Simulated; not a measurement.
An input and the part of its output that reports the observables at the nuclei.

The cell is a Materials Project structure (computed, not necessarily an observed phase).

```yaml
crystal:
  lattice:
    - [-4.9393256506, 4.2581887039, 2.5507244675]
    - [4.9393256506, -4.2581887039, 2.5507244675]
    - [4.9393256506, 4.2581887039, -2.5507244675]
  atoms:
    - { symbol: Si, position: [0.14906601, 0.59266364, 0.74242086] }
    - { symbol: Si, position: [0.85024278, 0.40664515, 0.25757914] }
    - { symbol: Si, position: [0.14906601, 0.90664515, 0.05640237] }
    - { symbol: Si, position: [0.85024278, 0.09266364, 0.94359763] }
    - { symbol: O, position: [0.0782351, 0.35203353, 0.84823876] }
    - { symbol: O, position: [0.93768742, 0.93768742, 0.0] }
    - { symbol: O, position: [0.50379477, 0.85203353, 0.77379843] }
    - { symbol: O, position: [0.50379477, 0.22999634, 0.15176124] }
    - { symbol: O, position: [0.87751537, 0.22555494, 0.15196043] }
    - { symbol: O, position: [0.07359451, 0.72555494, 0.84803957] }
    - { symbol: O, position: [0.93768742, 0.43768742, 0.5] }
    - { symbol: O, position: [0.0782351, 0.72999634, 0.22620157] }
kpoints:
  mp_grid: { grid: [5, 5, 5] }
scf:
  occupations: { method: fermi_dirac, width: 0.02 }
hamiltonian:
  xc: pbe
  pseudopotentials: { kind: paw }
output:
  forces: true
  stress: true
  populations: true
  efg: { quadrupole_moments_barn: { O: -0.02558 }, contact_densities: true }
```

```sh
dft run input.yaml --threads 1 --pin off --max-ram 2560MiB --backend cpu --events-out ev --progress --plain --runs-dir out
```

Of the output, the block on the nuclei alone is shown; the set-up, the SCF iterations, energies, forces and stress are cut. One atom of each set with nearly equal values is shown.

```
--- PAW observables at the nuclei: V_zz in 10²¹ V/m², potentials from the cell's mean, atoms counted from 1 ---
  atom   1  Si V_zz =    +0.630345   η = 0.6125   by run symmetry: allowed
            electrostatic potential = -1351.746499 V   contact ρ = 12801.071933 e/Å³
  atom   5  O  V_zz =    +9.225215   η = 0.1916   by run symmetry: allowed   C_q = -5.7060 MHz
            electrostatic potential = -616.094878 V   contact ρ = 2153.585717 e/Å³
  atom   6  O  V_zz =    +9.927228   η = 0.0798   by run symmetry: allowed   C_q = -6.1402 MHz
            electrostatic potential = -616.054066 V   contact ρ = 2152.884033 e/Å³
  atom   9  O  V_zz =    +9.298015   η = 0.1561   by run symmetry: allowed   C_q = -5.7510 MHz
            electrostatic potential = -616.083821 V   contact ρ = 2153.537360 e/Å³
```

Hardware: 1 thread of Arm Neoverse V1 (aarch64; 8 cores open to the job, memory cap 2.5 GiB, no GPU), a shared host with a load of 0.7 a core. Wall time 34 s, CPU time 34 s, peak memory 0.49 GiB.

The largest force is 0.3 eV/Å, so the atoms aren't at the calculated equilibrium and relaxing them would move these values.
